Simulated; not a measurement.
# Fe (Im-3m): a series of runs

The runs below take Fe through band structure, single point, equation of state, with PBE, PBEsol+D4.

Everything below comes from runs of the program. Logs are shortened: lines on timing, memory, paths and dates and some standing lists are left out, and cuts for length are marked.

## (1) The structure

The structure is cubic, space group Im-3m (No. 229). The conventional cell has a = 2.886 Å, b = 2.886 Å, c = 2.886 Å, α = 90.00°, β = 90.00°, γ = 90.00°. Fe (site symmetry m-3m) has 8 Fe at 2.50 Å as nearest neighbours.

## (2) Band structure, PBE, collinear spin, ferromagnetic start

input.yaml reads:

```yaml
crystal:
  lattice:
    - [-1.443, 1.443, 1.443]
    - [1.443, -1.443, 1.443]
    - [1.443, 1.443, -1.443]
  atoms:
    - { symbol: Fe, position: [0.0, 0.0, 0.0], spin: 3.0 }
hamiltonian:
  xc: pbe
  pseudopotentials: { kind: paw }
magnetization:
  spin_polarized: true
kpoints:
  mp_grid: { grid: [13, 13, 13] }
  band_path:
    path:
      - [[0.0, 0.0, 0.0], [0.5, -0.5, 0.5], [0.0, 0.0, 0.5], [0.0, 0.0, 0.0], [0.25, 0.25, 0.25], [0.5, -0.5, 0.5]]
      - [[0.25, 0.25, 0.25], [0.0, 0.0, 0.5]]
    npoints: 14
scf:
  occupations: { method: fermi_dirac, width: 0.05 }
  n_extra_bands: 6
output:
  forces: true
  stress: true
  eigenvalues: true
  fatbands: true
```

Potentials or basis: built-in PAW.

The run is started by

```console
$ dft run input.yaml --threads 2 --pin off --max-ram 5120MiB --backend cpu --events-out ev --progress --plain --runs-dir out
```

The program printed:

```text
Warning: RAYON_NUM_THREADS=2 ignored (pool sized by the plan → 2); use --threads N
scf.n_extra_bands = 6 over 8 filled bands (N_el = 16.0): the run solves 14 bands
Engine: dft, aarch64-unknown-linux-gnu
Pseudopotentials: kind: paw
Pseudopotential: Fe, paw, valence charge 16, recommended cutoff 420 eV (normal), Fe.paw
Functional definition: PBE
  parameter kappa = 0.804
  parameter beta = 0.06672455060314922
  exchange = pbe_x(kappa = kappa, mu = beta*pi^2/3)
  correlation = pbe_c(beta = beta)
Crystal: 1 atoms, lattice volume = 12.019 Å³
Basis set: ecut = 420 eV, 225 PW (Γ), exchange–correlation on 36×36×36 points (8 copies of the dense FFT grid, shifted against one another)
Bands: 14, of which v1, the nominal top of the filled ones, is band 8 counted from 1 (7 counted from 0)
Symmetry: 48 space group operations
Space group: Im-3m (ITA 229), of the structure as read, at distance tolerance 2.3e-5 Å
Magnetic group: BNS 229.140 (UNI 1642), of the structure as read, at distance tolerance 2.3e-5 Å
k-points: 84 of 2197
Non-local potential: Fe, projectors of the file, l = 0: 3, l = 1: 2, l = 2: 3, l = 3: 1
PAW form: soft (Blöchl's): semilocal exchange-correlation on the pseudo side does not see the compensation charge
PAW one-centre angular grid: Fe, 590 points (default); XC on 64 Gauss nodes
Initial density: superposition of atomic densities (chi_scale 0.1, normalization cell)
Starting moments: Σ|m| = 3 μB on 1 of 1 site
Initial wavefunctions: pseudopotential atomic-orbital guess
Functional: x = pbe(κ = 0.804, μ = 0.2195149727645171), c = pbe(β = 0.06672455060314922)
SCF iter   1: F=—  HF=-4480.577175 eV  |F-HF|=—  |Δ(HF+E_count)|=         —  Δρ=1.25e-1 (↑1.25e-1 ↓4.56e-2)  dr2=1.43e0  dr2_m=4.90e-1  M=2.140 μB ∫|m|=2.182 μB  β_m=0.30  ethr=3.10e-3  ⟨swp⟩=4.6  Hψ=11235  notcnv=0
Mixer restart at iter 1: flushing history
preconditioner: auto → none  [metal: Δε(μ)=0.049 eV  Ē_g=13.886 eV  σ=0.050 eV  W_gap=0.23  n_scr=0 (ndim 8)  ℏωp=30.3 eV  f_vac=0.000  D(μ)=1.12/eV (n_scr^D=12)]
SCF iter   2: F=—  HF=-4479.914344 eV  |F-HF|=—  |Δ(HF+E_count)|=   6.63e-1  Δρ=3.24e-2 (↑3.24e-2 ↓1.60e-2)  dr2=6.50e-2  dr2_m=4.06e-2  M=2.500 μB ∫|m|=2.573 μB  β_m=0.28  ethr=3.10e-3  ⟨swp⟩=3.0  Hψ=5759  notcnv=0  defer=163
SCF iter   3: F=—  HF=-4480.110970 eV  |F-HF|=—  |Δ(HF+E_count)|=   1.97e-1  Δρ=1.79e-2 (↑1.38e-2 ↓1.79e-2)  dr2=3.14e-3  dr2_m=2.52e-2  M=2.382 μB ∫|m|=2.464 μB  β_m=0.59  ethr=4.06e-4  ⟨swp⟩=2.9  Hψ=4644  notcnv=0  defer=170
SCF iter   4: F=—  HF=-4480.443372 eV  |F-HF|=—  |Δ(HF+E_count)|=   3.32e-1  Δρ=7.52e-3 (↑7.52e-3 ↓6.29e-3)  dr2=1.05e-3  dr2_m=4.38e-3  M=2.279 μB ∫|m|=2.399 μB  β_m=0.72  ethr=1.96e-5  ⟨swp⟩=2.8  Hψ=5122  notcnv=0  defer=172
SCF iter   5: F=—  HF=-4480.460571 eV  |F-HF|=—  |Δ(HF+E_count)|=   1.72e-2  Δρ=4.54e-3 (↑3.67e-3 ↓4.54e-3)  dr2=5.31e-3  dr2_m=2.17e-4  M=2.284 μB ∫|m|=2.416 μB  β_m=0.73  ethr=6.57e-6  ⟨swp⟩=2.0  Hψ=5210  notcnv=0  defer=172
SCF iter   6: F=—  HF=-4480.463686 eV  |F-HF|=—  |Δ(HF+E_count)|=   3.12e-3  Δρ=2.46e-3 (↑2.46e-3 ↓1.88e-3)  dr2=3.10e-5  dr2_m=5.19e-4  M=2.253 μB ∫|m|=2.390 μB  β_m=0.87  ethr=6.57e-6  ⟨swp⟩=2.0  Hψ=4445  notcnv=0  defer=171
SCF iter   7: F=—  HF=-4480.463647 eV  |F-HF|=—  |Δ(HF+E_count)|=   3.94e-5  Δρ=1.02e-3 (↑1.02e-3 ↓9.77e-4)  dr2=3.98e-7  dr2_m=1.10e-4  M=2.252 μB ∫|m|=2.389 μB  β_m=0.93  ethr=1.94e-7  ⟨swp⟩=1.9  Hψ=2970  notcnv=0  defer=171
SCF iter   8: F=—  HF=-4480.463640 eV  |F-HF|=—  |Δ(HF+E_count)|=   6.33e-6  Δρ=1.63e-4 (↑1.63e-4 ↓1.09e-4)  dr2=2.98e-7  dr2_m=2.03e-6  M=2.249 μB ∫|m|=2.386 μB  β_m=0.97  ethr=2.48e-9  ⟨swp⟩=2.0  Hψ=3728  notcnv=0  defer=171
SCF iter   9: F=—  HF=-4480.463640 eV  |F-HF|=—  |Δ(HF+E_count)|=   3.37e-7  Δρ=2.64e-5 (↑5.21e-6 ↓2.64e-5)  dr2=8.70e-8  dr2_m=1.30e-8  M=2.249 μB ∫|m|=2.386 μB  β_m=0.98  ethr=1.86e-9  ⟨swp⟩=2.4  Hψ=3431  notcnv=0  defer=171
SCF iter  10: F=-4480.463640 eV  HF=-4480.463640 eV  |F-HF|=9.10e-9  |Δ(HF+E_count)|=   1.27e-8  Δρ=7.59e-6 (↑7.59e-6 ↓3.94e-6)  dr2=1.10e-8  dr2_m=5.09e-10  M=2.248 μB ∫|m|=2.385 μB  ethr=5.44e-10  ⟨swp⟩=4.9  Hψ=8780  notcnv=0
SCF 1 converged in 10 iterations: F = -4480.463640 eV  dr2 = 1.10e-8
NSCF: frozen V_eff on 86 k-points
SCF converged after 10 iterations
Magnetization: 2.2484 μB (9.1242 up, 6.8758 down)
Absolute magnetization: 2.3855 μB (∫|ρ↑−ρ↓|, with the PAW one-centre terms)
Spin contamination: 0.0431 ħ² per cell (⟨S²⟩ above its minimum at these occupations)
Per-site moments (μB) at R_I (Å): [(2.3081478226591243, 1.0309815925702797)]
Free energy (F): -4480.463640 eV
Harris-Foulkes:  -4480.463640 eV  (|F-HF|=9.10e-9)
Internal energy: -4480.453636 eV  (E = F + TS)
E sigma→0 (E₀):  -4480.458638 eV
Entropy (-TS):   -0.010004 eV (-10.004 meV/atom)
Fermi energy:    17.262241 eV
--- Per-component energies (eV) ---
  E_band       = -229.881773
  E_kinetic    = 348.829868
  E_local      = -2133.151082  (includes V_loc(G=0)·N_el)
  E_nonlocal   = 219.163372
  E_hartree    = 892.773821
  E_xc         = -117.291761
  E_vxc        = -150.991359  (∫ρ·V_xc dr)
  E_paw        = -1366.568782  (= ΣΔE_a)
  E_vpaw       = -299.274767  (= ΣTr[D̂ρ^β])
  E_aug_tail   = 0.000890  (compensation charges beyond the density's cutoff)
  E_ewald      = -2324.209962
  E_smearing   = -0.010004  (= −TS)
  E_closure    = 0.000000  (closes the sum)
  Σ components = -4480.463640   (vs F -4480.463640, Δ=0.00e0)
--- Forces (eV/Å), atoms counted from 1 ---
  atom   1  Fe    -0.00000000     0.00000000    -0.00000000
  max |Σ_I F_I| component: 9.24e-32 eV/Å
--- Stress (GPa, compression-positive) ---
       -9.547214       0.000000       0.000000
       -0.000000      -9.547214       0.000000
       -0.000000      -0.000000      -9.547214
  P = ⅓ Tr σ = -9.5472 GPa (-95.472 kbar)
--- Band table (eV; the first three rows and the last of 168) ---
  k-point 0 ↑: bands = ["-70.7485", "-36.5848", "-36.5848", "-36.5848", "9.0894", "15.0816", "15.0816", "15.0816", "16.1919", "16.1919", "41.1681", "41.1681", "41.1681", "46.2514"]
  k-point 1 ↑: bands = ["-70.7449", "-36.6046", "-36.5914", "-36.5847", "9.3245", "15.0204", "15.0759", "15.2032", "16.1332", "16.1968", "39.7528", "40.8331", "41.0187", "45.3384"]
  k-point 2 ↑: bands = ["-70.7350", "-36.6592", "-36.6098", "-36.5846", "10.0019", "14.8537", "15.0274", "15.5506", "16.0332", "16.2134", "36.7327", "39.6358", "40.6886", "43.0989"]
  k-point 83 ↓: bands = ["-67.9103", "-34.1805", "-34.1768", "-34.1768", "14.6331", "14.6551", "19.4632", "19.4632", "19.5550", "26.2884", "27.2334", "27.2334", "33.3975", "33.8550"]
```

Wall time 2.9 s (2 threads of Arm Neoverse V1, shared host); peak memory 0.28 GiB.

Results:

```yaml
Free_energy: -4480.4636 eV
Pressure: -9.5 GPa
Band_gap_on_the_k_mesh: none (metal or under the smearing width)
Net_moment: 2.25 μB per cell
Absolute_moment: 2.39 μB per cell
Site_moments: Fe +2.31 μB
```

Levels at the corners of the path, in eV from the Fermi level:
Spin up:
```
point  band 6  band 7  band 8  band 9  band 10  band 11  band 12  band 13
    Γ   -2.18   -2.18   -2.18   -1.07    -1.07    23.91    23.91    23.91
    H   -4.54    0.06    0.06    0.06     9.46     9.46     9.46    15.05
    N   -3.18   -1.01   -0.90    0.32     0.49     6.85    17.62    19.20
    Γ   -2.18   -2.18   -2.18   -1.07    -1.07    23.91    23.91    23.91
    P   -3.05   -3.05   -0.87   -0.87     8.25     8.25     8.25    10.04
    H   -4.54    0.06    0.06    0.06     9.46     9.46     9.46    15.05
    P   -3.05   -3.05   -0.87   -0.87     8.25     8.25     8.25    10.04
    N   -3.18   -1.01   -0.90    0.32     0.49     6.85    17.62    19.20
```
Spin down:
```
point  band 4  band 5  band 6  band 7  band 8  band 9  band 10  band 11
    Γ  -51.17   -8.04   -0.20   -0.20   -0.20    1.76     1.76    23.65
    H  -51.44   -2.67   -2.67    2.33    2.33    2.33     9.71     9.71
    N  -51.17   -3.35   -1.41    0.55    1.61    2.00     2.62     8.26
    Γ  -51.17   -8.04   -0.20   -0.20   -0.20    1.76     1.76    23.65
    P  -51.36   -1.62   -1.62   -1.62    2.04    2.04     9.13     9.13
    H  -51.44   -2.67   -2.67    2.33    2.33    2.33     9.71     9.71
    P  -51.36   -1.62   -1.62   -1.62    2.04    2.04     9.13     9.13
    N  -51.17   -3.35   -1.41    0.55    1.61    2.00     2.62     8.26
```

## (3) Single point, PBEsol+D4, collinear spin, ferromagnetic start, 11.30 Å³/atom (volume scaled by 0.94)

input.yaml reads:

```yaml
crystal:
  lattice:
    - [-1.4135427549, 1.4135427549, 1.4135427549]
    - [1.4135427549, -1.4135427549, 1.4135427549]
    - [1.4135427549, 1.4135427549, -1.4135427549]
  atoms:
    - { symbol: Fe, position: [0.0, 0.0, 0.0], spin: 3.0 }
hamiltonian:
  xc: pbesol
  pseudopotentials: { kind: paw }
  dispersion: d4
magnetization:
  spin_polarized: true
kpoints:
  mp_grid: { grid: [13, 13, 13] }
scf:
  occupations: { method: fermi_dirac, width: 0.05 }
output:
  forces: true
  stress: true
  eigenvalues: true
```

Potentials or basis: built-in PAW.

The run is started by

```console
$ dft run input.yaml --threads 2 --pin off --max-ram 5120MiB --backend cpu --events-out ev --progress --plain --runs-dir out
```

It took 2.2 s on 2 threads of Arm Neoverse V1, shared host; peak memory 0.28 GiB.

Results (log left out):

```
Free energy            : -4449.0407 eV
Pressure               : -12.0 GPa
Band gap on the k mesh : none (metal or under the smearing width)
Net moment             : 2.12 μB per cell
Absolute moment        : 2.22 μB per cell
Site moments           : Fe +2.16 μB
```

Caveat: pairwise dispersion overbinds metals, which lowers pressure and volume; the PAW data sets come from PBE, with cores solved anew for the run's functional, which leaves a small shift of forces and pressure.

## (4) Single point, PBEsol+D4, collinear spin, ferromagnetic start, 11.54 Å³/atom (volume scaled by 0.96)

input.yaml: that of step 3 with these lines changed.

```diff
@@ -2,5 +2,5 @@
   lattice:
-    - [-1.4135427549, 1.4135427549, 1.4135427549]
-    - [1.4135427549, -1.4135427549, 1.4135427549]
-    - [1.4135427549, 1.4135427549, -1.4135427549]
+    - [-1.4234976093, 1.4234976093, 1.4234976093]
+    - [1.4234976093, -1.4234976093, 1.4234976093]
+    - [1.4234976093, 1.4234976093, -1.4234976093]
   atoms:
@@ -21 +21,5 @@
   eigenvalues: true
+  write_density: true
+  write_potential: true
+  elf: true
+  volumetric_format: npy
```

The run is started by

```console
$ dft run input.yaml --threads 2 --pin off --max-ram 5120MiB --backend cpu --events-out ev --progress --plain --runs-dir out
```

Wall time 2.5 s (2 threads of Arm Neoverse V1, shared host); peak memory 0.29 GiB.

Results (log left out):

```
Free energy            : -4449.0200 eV
Pressure               : -15.5 GPa
Band gap on the k mesh : none (metal or under the smearing width)
Net moment             : 2.16 μB per cell
Absolute moment        : 2.26 μB per cell
Site moments           : Fe +2.20 μB
```

Caveat: pairwise dispersion overbinds metals, which lowers pressure and volume; the PAW data sets come from PBE, with cores solved anew for the run's functional, which leaves a small shift of forces and pressure.

## (5) Single point, PBEsol+D4, collinear spin, ferromagnetic start, 11.78 Å³/atom (volume scaled by 0.98)

input.yaml reads:

```yaml
crystal:
  lattice:
    - [-1.4333151444, 1.4333151444, 1.4333151444]
    - [1.4333151444, -1.4333151444, 1.4333151444]
    - [1.4333151444, 1.4333151444, -1.4333151444]
  atoms:
    - { symbol: Fe, position: [0.0, 0.0, 0.0], spin: 3.0 }
hamiltonian:
  xc: pbesol
  pseudopotentials: { kind: paw }
  dispersion: d4
magnetization:
  spin_polarized: true
kpoints:
  mp_grid: { grid: [13, 13, 13] }
scf:
  occupations: { method: fermi_dirac, width: 0.05 }
output:
  forces: true
  stress: true
  eigenvalues: true
```

The run is started by

```console
$ dft run input.yaml --threads 2 --pin off --max-ram 5120MiB --backend cpu --events-out ev --progress --plain --runs-dir out
```

Wall time 2.2 s (2 threads of Arm Neoverse V1, shared host); peak memory 0.28 GiB.

The run converged. Its results:

| Property | Result |
| --- | --- |
| Free energy | -4448.9946 eV |
| Pressure | -18.3 GPa |
| Band gap on the k mesh | none (metal or under the smearing width) |
| Net moment | 2.20 μB per cell |
| Absolute moment | 2.31 μB per cell |
| Site moments | Fe +2.24 μB |

Caveat: pairwise dispersion overbinds metals, which lowers pressure and volume; the PAW data sets come from PBE, with cores solved anew for the run's functional, which leaves a small shift of forces and pressure.

## (6) Single point, PBEsol+D4, collinear spin, ferromagnetic start, 12.02 Å³/atom

input.yaml: that of step 5 with these lines changed.

```diff
@@ -2,5 +2,5 @@
   lattice:
-    - [-1.4333151444, 1.4333151444, 1.4333151444]
-    - [1.4333151444, -1.4333151444, 1.4333151444]
-    - [1.4333151444, 1.4333151444, -1.4333151444]
+    - [-1.443, 1.443, 1.443]
+    - [1.443, -1.443, 1.443]
+    - [1.443, 1.443, -1.443]
   atoms:
@@ -21 +21,5 @@
   eigenvalues: true
+  write_density: true
+  write_potential: true
+  elf: true
+  volumetric_format: npy
```

Potentials or basis: built-in PAW.

The run is started by

```console
$ dft run input.yaml --threads 2 --pin off --max-ram 5120MiB --backend cpu --events-out ev --progress --plain --runs-dir out
```

Wall time 2.6 s (2 threads of Arm Neoverse V1, shared host); peak memory 0.29 GiB.

The run converged. Its results:

- Free energy: -4448.9655 eV
- Pressure: -20.3 GPa
- Band gap on the k mesh: none (metal or under the smearing width)
- Net moment: 2.26 μB per cell
- Absolute moment: 2.38 μB per cell
- Site moments: Fe +2.31 μB

Caveat: pairwise dispersion overbinds metals, which lowers pressure and volume; the PAW data sets come from PBE, with cores solved anew for the run's functional, which leaves a small shift of forces and pressure.

## (7) Single point, PBEsol+D4, collinear spin, ferromagnetic start, 12.26 Å³/atom (volume scaled by 1.02)

input.yaml: that of step 6 with these lines changed.

```diff
@@ -2,5 +2,5 @@
   lattice:
-    - [-1.443, 1.443, 1.443]
-    - [1.443, -1.443, 1.443]
-    - [1.443, 1.443, -1.443]
+    - [-1.4525565699, 1.4525565699, 1.4525565699]
+    - [1.4525565699, -1.4525565699, 1.4525565699]
+    - [1.4525565699, 1.4525565699, -1.4525565699]
   atoms:
```

The run is started by

```console
$ dft run input.yaml --threads 2 --pin off --max-ram 5120MiB --backend cpu --events-out ev --progress --plain --runs-dir out
```

It took 2.5 s on 2 threads of Arm Neoverse V1, shared host; peak memory 0.29 GiB.

Results (log left out):

```
Free energy            : -4448.9338 eV
Pressure               : -21.9 GPa
Band gap on the k mesh : none (metal or under the smearing width)
Net moment             : 2.33 μB per cell
Absolute moment        : 2.45 μB per cell
Site moments           : Fe +2.38 μB
```

Caveat: pairwise dispersion overbinds metals, which lowers pressure and volume; the PAW data sets come from PBE, with cores solved anew for the run's functional, which leaves a small shift of forces and pressure.

## (8) Single point, PBEsol+D4, collinear spin, ferromagnetic start, 12.50 Å³/atom (volume scaled by 1.04)

input.yaml reads:

```yaml
crystal:
  lattice:
    - [-1.4619890197, 1.4619890197, 1.4619890197]
    - [1.4619890197, -1.4619890197, 1.4619890197]
    - [1.4619890197, 1.4619890197, -1.4619890197]
  atoms:
    - { symbol: Fe, position: [0.0, 0.0, 0.0], spin: 3.0 }
hamiltonian:
  xc: pbesol
  pseudopotentials: { kind: paw }
  dispersion: d4
magnetization:
  spin_polarized: true
kpoints:
  mp_grid: { grid: [13, 13, 13] }
scf:
  occupations: { method: fermi_dirac, width: 0.05 }
output:
  forces: true
  stress: true
  eigenvalues: true
```

The run is started by

```console
$ dft run input.yaml --threads 2 --pin off --max-ram 5120MiB --backend cpu --events-out ev --progress --plain --runs-dir out
```

Run time: 2.2 s. Hardware: 2 threads of Arm Neoverse V1, shared host; peak memory 0.28 GiB.

It converged, with:

```
Free energy            : -4448.8999 eV
Pressure               : -23.1 GPa
Band gap on the k mesh : none (metal or under the smearing width)
Net moment             : 2.40 μB per cell
Absolute moment        : 2.52 μB per cell
Site moments           : Fe +2.45 μB
```

Caveat: pairwise dispersion overbinds metals, which lowers pressure and volume; the PAW data sets come from PBE, with cores solved anew for the run's functional, which leaves a small shift of forces and pressure.

## (9) Single point, PBEsol+D4, collinear spin, ferromagnetic start, 12.74 Å³/atom (volume scaled by 1.06)

input.yaml: that of step 8 with these lines changed.

```diff
@@ -2,5 +2,5 @@
   lattice:
-    - [-1.4619890197, 1.4619890197, 1.4619890197]
-    - [1.4619890197, -1.4619890197, 1.4619890197]
-    - [1.4619890197, 1.4619890197, -1.4619890197]
+    - [-1.4713013028, 1.4713013028, 1.4713013028]
+    - [1.4713013028, -1.4713013028, 1.4713013028]
+    - [1.4713013028, 1.4713013028, -1.4713013028]
   atoms:
```

Potentials or basis: built-in PAW.

The run is started by

```console
$ dft run input.yaml --threads 2 --pin off --max-ram 5120MiB --backend cpu --events-out ev --progress --plain --runs-dir out
```

It took 2.5 s on 2 threads of Arm Neoverse V1, shared host; peak memory 0.28 GiB.

Results (log left out):

* Free energy: -4448.8650 eV
* Pressure: -23.3 GPa
* Band gap on the k mesh: none (metal or under the smearing width)
* Net moment: 2.50 μB per cell
* Absolute moment: 2.63 μB per cell
* Site moments: Fe +2.56 μB

Caveat: pairwise dispersion overbinds metals, which lowers pressure and volume; the PAW data sets come from PBE, with cores solved anew for the run's functional, which leaves a small shift of forces and pressure.

## (10) Equation of state, PBEsol+D4, collinear spin, ferromagnetic start

This step only gathers the single runs of the series.

What came out:

```yaml
Equilibrium_volume: "10.75 Å³/atom (rough: see the caveat)"
Bulk_modulus: 294 GPa (rough)
```

Energy against volume, from the lowest point:
| volume (Å³/atom) | energy (meV/atom) |
| --- | --- |
| 11.298 | 0.00 |
| 11.538 | 20.68 |
| 11.778 | 46.12 |
| 12.019 | 75.16 |
| 12.259 | 106.90 |
| 12.499 | 140.81 |
| 12.740 | 175.74 |

Caveat: the fit is doubtful: noisy points or a state that changes with volume; the minimum lies near or beyond the end of the volumes run.
